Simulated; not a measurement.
# ZnF2 with sulfur replacing F: Gradients and hyperfine constants around a point defect

Defect: sulfur replacing F, neutral cell, 24 atoms; a supercell of ZnF2 (space group Pbcn) built from a computed structure from the Materials Project (it need not be an observed phase), with the ions relaxed around the defect (PBE).

```cif
data_structure
_symmetry_space_group_name_H-M 'P 1'
_symmetry_Int_Tables_number 1
_cell_length_a 7.6448
_cell_length_b 6.9544
_cell_length_c 7.3422
_cell_angle_alpha 64.584
_cell_angle_beta 55.251
_cell_angle_gamma 60.166
_cell_volume 272.36
loop_
_atom_site_label
_atom_site_type_symbol
_atom_site_fract_x
_atom_site_fract_y
_atom_site_fract_z
_atom_site_occupancy
Zn1 Zn 0.45755 0.29222 0.21148 1
Zn2 Zn 0.95996 0.78041 0.71216 1
Zn3 Zn 0.53684 0.71144 0.28831 1
Zn4 Zn 0.04741 0.21236 0.81821 1
Zn5 Zn 0.04307 0.21189 0.27866 1
Zn6 Zn 0.53842 0.70627 0.79344 1
Zn7 Zn 0.47493 0.28989 0.68798 1
Zn8 Zn 0.95317 0.78853 0.21110 1
S9 S 0.93706 0.13145 0.65052 1
F10 F 0.47713 0.60028 0.12704 1
F11 F 0.78399 0.12928 0.12648 1
F12 F 0.29500 0.62726 0.60295 1
F13 F 0.35392 0.22495 0.54168 1
F14 F 0.85110 0.71365 0.04954 1
F15 F 0.38559 0.04023 0.22494 1
F16 F 0.87972 0.54724 0.73088 1
F17 F 0.13479 0.46472 0.25056 1
F18 F 0.59761 0.96030 0.78388 1
F19 F 0.15547 0.28932 0.95453 1
F20 F 0.64675 0.76354 0.46497 1
F21 F 0.70527 0.37325 0.37263 1
F22 F 0.21021 0.86560 0.90309 1
F23 F 0.53493 0.38909 0.86094 1
F24 F 0.04011 0.88684 0.35404 1
```

Atoms are numbered from 1 in the order listed; like atoms form one site, named after its first atom.

The defect sits at fractional position (0.9371, 0.1314, 0.6505).

Level of theory: DFT, PBE, plane waves and PAW, scalar-relativistic, collinear spin, 420 eV cutoff, Γ-centred 3×3×3 k-points, Fermi–Dirac smearing 0.01 eV. Start moments as typed (μB): 1 on each S, none on the rest.

C_Q = eQV_zz/h, which is 24.18 MHz for Q = 1 b and V_zz = 10²¹ V/m²; η = (V_xx − V_yy)/V_zz.

Moments used: Q(33S) = -69.40 mb; Q(67Zn) = 122.0 mb. A dash for C_Q marks nuclei without such a moment.

A_iso = (2μ₀/3) g_e μB g_N μN ρ_s(0)/(2S h), the Fermi-contact part, from the all-electron spin density at the nucleus; none is given for heavy atoms that carry spin.

The last gradient column comes from a run on the pure host: its own cell of 12 atoms at the same lattice, PBE, 6×5×5 k-points, ions relaxed with PBE. Small differences can come from the two k-meshes. Its pressure is 6 GPa.

Problem. What gradients do the nuclei at and around the defect feel?

Solution. The cell carries 1 unpaired electron (S = 1/2).

```json
{"site": "S", "atoms alike": "1", "distance (Å)": "0.00", "to the next image (Å)": "6.95", "V_zz (10²¹ V/m²)": "22.6", "η": "0.19", "C_Q (MHz)": "-38.0", "V_zz (η) in the pure host": "F -8.62 (0.60)", "m (μB)": "0.44", "A_iso (MHz)": "30.5 (33S)"}
{"site": "Zn4", "atoms alike": "1", "distance (Å)": "2.19", "to the next image (Å)": "5.48", "V_zz (10²¹ V/m²)": "-5.53", "η": "0.38", "C_Q (MHz)": "-16.3", "V_zz (η) in the pure host": "-0.97 (0.11)", "m (μB)": "0.01", "A_iso (MHz)": "-17.5 (67Zn)"}
{"site": "Zn2", "atoms alike": "1", "distance (Å)": "2.22", "to the next image (Å)": "4.82", "V_zz (10²¹ V/m²)": "-5.74", "η": "0.32", "C_Q (MHz)": "-16.9", "V_zz (η) in the pure host": "-0.97 (0.11)", "m (μB)": "0.02", "A_iso (MHz)": "-12.0 (67Zn)"}
{"site": "Zn5", "atoms alike": "1", "distance (Å)": "2.25", "to the next image (Å)": "5.40", "V_zz (10²¹ V/m²)": "-5.16", "η": "0.15", "C_Q (MHz)": "-15.2", "V_zz (η) in the pure host": "-0.97 (0.11)", "m (μB)": "0.01", "A_iso (MHz)": "-8.7 (67Zn)"}
{"site": "F23", "atoms alike": "1", "distance (Å)": "2.56", "to the next image (Å)": "5.17", "V_zz (10²¹ V/m²)": "5.75", "η": "0.80", "C_Q (MHz)": "–", "V_zz (η) in the pure host": "-8.62 (0.60)", "m (μB)": "0.08", "A_iso (MHz)": "275.6 (19F)"}
{"site": "F24", "atoms alike": "1", "distance (Å)": "2.85", "to the next image (Å)": "5.03", "V_zz (10²¹ V/m²)": "-7.77", "η": "0.62", "C_Q (MHz)": "–", "V_zz (η) in the pure host": "-8.62 (0.60)", "m (μB)": "0.01", "A_iso (MHz)": "23.1 (19F)"}
{"site": "F18", "atoms alike": "1", "distance (Å)": "2.88", "to the next image (Å)": "5.15", "V_zz (10²¹ V/m²)": "8.55", "η": "0.76", "C_Q (MHz)": "–", "V_zz (η) in the pure host": "-8.62 (0.60)", "m (μB)": "0.01", "A_iso (MHz)": "18.1 (19F)"}
{"site": "F21", "atoms alike": "1", "distance (Å)": "2.89", "to the next image (Å)": "5.30", "V_zz (10²¹ V/m²)": "-8.16", "η": "0.49", "C_Q (MHz)": "–", "V_zz (η) in the pure host": "-8.62 (0.60)", "m (μB)": "0.01", "A_iso (MHz)": "1.1 (19F)"}
{"site": "F16", "atoms alike": "1", "distance (Å)": "2.97", "to the next image (Å)": "4.06", "V_zz (10²¹ V/m²)": "-8.15", "η": "0.26", "C_Q (MHz)": "–", "V_zz (η) in the pure host": "-8.62 (0.60)", "m (μB)": "0.00", "A_iso (MHz)": "-5.7 (19F)"}
{"site": "F22", "atoms alike": "1", "distance (Å)": "2.97", "to the next image (Å)": "5.34", "V_zz (10²¹ V/m²)": "-8.02", "η": "0.72", "C_Q (MHz)": "–", "V_zz (η) in the pure host": "-8.62 (0.60)", "m (μB)": "0.01", "A_iso (MHz)": "25.7 (19F)"}
{"site": "F17", "atoms alike": "1", "distance (Å)": "2.98", "to the next image (Å)": "5.12", "V_zz (10²¹ V/m²)": "-8.67", "η": "0.65", "C_Q (MHz)": "–", "V_zz (η) in the pure host": "-8.62 (0.60)", "m (μB)": "0.01", "A_iso (MHz)": "3.9 (19F)"}
{"site": "F11", "atoms alike": "1", "distance (Å)": "2.98", "to the next image (Å)": "4.62", "V_zz (10²¹ V/m²)": "-8.59", "η": "0.68", "C_Q (MHz)": "–", "V_zz (η) in the pure host": "-8.62 (0.60)", "m (μB)": "0.00", "A_iso (MHz)": "-2.4 (19F)"}
{"site": "Zn3", "atoms alike": "1", "distance (Å)": "4.01", "to the next image (Å)": "4.53", "V_zz (10²¹ V/m²)": "-1.71", "η": "0.65", "C_Q (MHz)": "-5.04", "V_zz (η) in the pure host": "-0.97 (0.11)", "m (μB)": "0.00", "A_iso (MHz)": "-0.4 (67Zn)"}
{"site": "F10", "atoms alike": "1", "distance (Å)": "4.43", "to the next image (Å)": "4.94", "V_zz (10²¹ V/m²)": "-8.99", "η": "0.55", "C_Q (MHz)": "–", "V_zz (η) in the pure host": "-8.62 (0.60)", "m (μB)": "0.00", "A_iso (MHz)": "3.3 (19F)"}
```

The nearest sites are listed, then the nearest (where missing) and the farthest of each element: 14 of 24 sites, with |V_zz| up to 8.70 on the others.

Against the pure host, among the host's own atoms, the gradient tensor moves most on Zn2 at 2.22 Å, by 6.11 along its most changed direction (V_zz from -0.97 to -5.74, now along another axis); on F10, the farthest listed (4.43 Å), it moves by 0.88. On Zn4, Zn2, F23 and F18 the largest value lies along another axis than in the host, so the two V_zz can't be compared directly.

The impurity has 3 Zn at 2.19–2.25 Å; also 1 Zn at 3.01 Å.

The defect repeats with the cell of 24 atoms, so it feels its images. F10 lies about as near to a second image as to the first, so V_zz and η there (zeros too) aren't those beside a lone defect. The cell keeps the host's lattice, and with the defect in it the PBE pressure is 11 GPa. Semilocal functionals spread defect spins too far and underestimate core polarisation.

Run times: of two timed runs behind this (inputs of 12 to 24 atoms), the shorter needed 60 s of wall time and the longer 6.8 min, on 1 to 4 threads of Arm Neoverse N1 or Arm Neoverse V1. Launch command of the longer: `dft run input.yaml --threads 4 --pin off --max-ram 8192MiB --backend cpu --events-out ev --progress --plain --runs-dir out`. The machines were shared, so the times are rough. The program was a development build.
